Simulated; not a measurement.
A run that asked for the observables at the nuclei.

```yaml
crystal:
  lattice:
    - [6.3512948683, -6.353320952, 0.0]
    - [6.3512948683, 6.353320952, 0.0]
    - [-6.3277649041, 0.0, 12.7547363928]
  atoms:
    - { symbol: Hg, position: [0.19114021, 0.68759062, 0.12536084] }
    - { symbol: Hg, position: [0.68766123, 0.19086189, 0.62547286] }
    - { symbol: Hg, position: [0.68413068, 0.68810703, 0.12484026] }
    - { symbol: Hg, position: [0.31600833, 0.31198894, 0.37520225] }
    - { symbol: Hg, position: [0.31240938, 0.80885979, 0.87463916] }
    - { symbol: Hg, position: [0.68801106, 0.68399167, 0.62479775] }
    - { symbol: Hg, position: [0.80913811, 0.31233877, 0.37452714] }
    - { symbol: Hg, position: [0.31189297, 0.31586932, 0.87515974] }
    - { symbol: I, position: [0.00496404, 0.75554149, 0.26065704] }
    - { symbol: I, position: [0.50635308, 0.75627869, 0.26257192] }
    - { symbol: I, position: [0.36484649, 0.63515351, 0.5] }
    - { symbol: I, position: [0.49386493, 0.24378218, 0.23760816] }
    - { symbol: I, position: [0.36435356, 0.11567686, 0.50140511] }
    - { symbol: I, position: [0.11492595, 0.88507405, 0.0] }
    - { symbol: I, position: [0.88432314, 0.63564644, 0.49859489] }
    - { symbol: I, position: [0.75495627, 0.00462836, 0.76088091] }
    - { symbol: I, position: [0.6351757, 0.3648243, 0.0] }
    - { symbol: I, position: [0.11602232, 0.36435827, 0.00156665] }
    - { symbol: I, position: [0.24445851, 0.99503596, 0.73934296] }
    - { symbol: I, position: [0.24372131, 0.49364692, 0.73742808] }
    - { symbol: I, position: [0.63564173, 0.88397768, 0.99843335] }
    - { symbol: I, position: [0.99537164, 0.24504373, 0.23911909] }
    - { symbol: I, position: [0.75621782, 0.50613507, 0.76239184] }
    - { symbol: I, position: [0.88525171, 0.11474829, 0.5] }
kpoints:
  mp_grid: { grid: [4, 4, 3] }
scf:
  occupations: { method: fermi_dirac, width: 0.02 }
hamiltonian:
  xc: r2scan
  pseudopotentials: { kind: paw }
output:
  forces: true
  stress: true
  populations: true
  efg:
    quadrupole_moments_barn: { Hg: 0.387, I: -0.68822 }
    contact_densities: true
```

```sh
dft run input.yaml --threads 1 --pin off --max-ram 3072MiB --backend cpu --events-out ev --progress --plain --runs-dir out
```

Task: How does the run end?

Result: It stops for lack of memory under the cap. The program says:

```
memory limit exceeded: the `scf loop` phase needs 4.01 GiB against the run's memory maximum of 3.00 GiB; largest carriers: wavefunctions 1.72 GiB, ion tables 0.74 GiB, eigensolver slots 0.46 GiB, unmodelled-tail allowance 0.28 GiB, density mixer 0.19 GiB …
```

Timing: the run behind this (24 atoms in its input) lasted 5.6 s of wall time on one thread of Arm Neoverse V1. The host was shared, so the time is rough. The program was a development build.
